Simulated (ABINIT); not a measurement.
Crystal: LaP.

```
La P
1.0
     0.00000    3.01250    3.01250
     3.01250    0.00000    3.01250
     3.01250    3.01250    0.00000
La P
1 1
Direct
  0.00000 0.00000 0.00000
  0.50000 0.50000 0.50000
```

Base run:

| Quantity | Value |
| --- | --- |
| Program | ABINIT 10.8.3 (patched build) |
| Functional | LDA |
| Potentials or basis | JTH PAW LDA v2.0 |
| Cutoff | 680 eV |
| k mesh | 10 × 10 × 10 |
| Occupations | fermi-dirac, width 0.05 eV |
| Spin | no spin polarisation |

Its results: band gap on the k mesh none (metal or under the smearing width); pressure -3.1 GPa.

**Question.** After a change of settings the same cell gave: band gap on the k mesh none (metal or under the smearing width); pressure -2.3 GPa. Which change was it?
A. k mesh from 10 × 10 × 10 to 3 × 3 × 3
B. functional from LDA to LDA-PZ; k mesh from 10 × 10 × 10 to 8 × 8 × 8
C. functional from LDA to PBE; potentials or basis from JTH PAW LDA v2.0 to JTH PAW PBE v2.0

**Answer.** A.

Caveats: some runs use coarse meshes.

Time and hardware: 7 timed runs behind this (inputs of 2 atoms) took 6.3 s to 3.3 min of wall time each (median 59 s), on one thread of Arm Neoverse V1. Among them: LDA single point (4 runs), 6.3 to 59 s each; LDA-PZ band structure, 3.3 min. This isn't a like-for-like benchmark. The hosts were shared, so the times are rough.
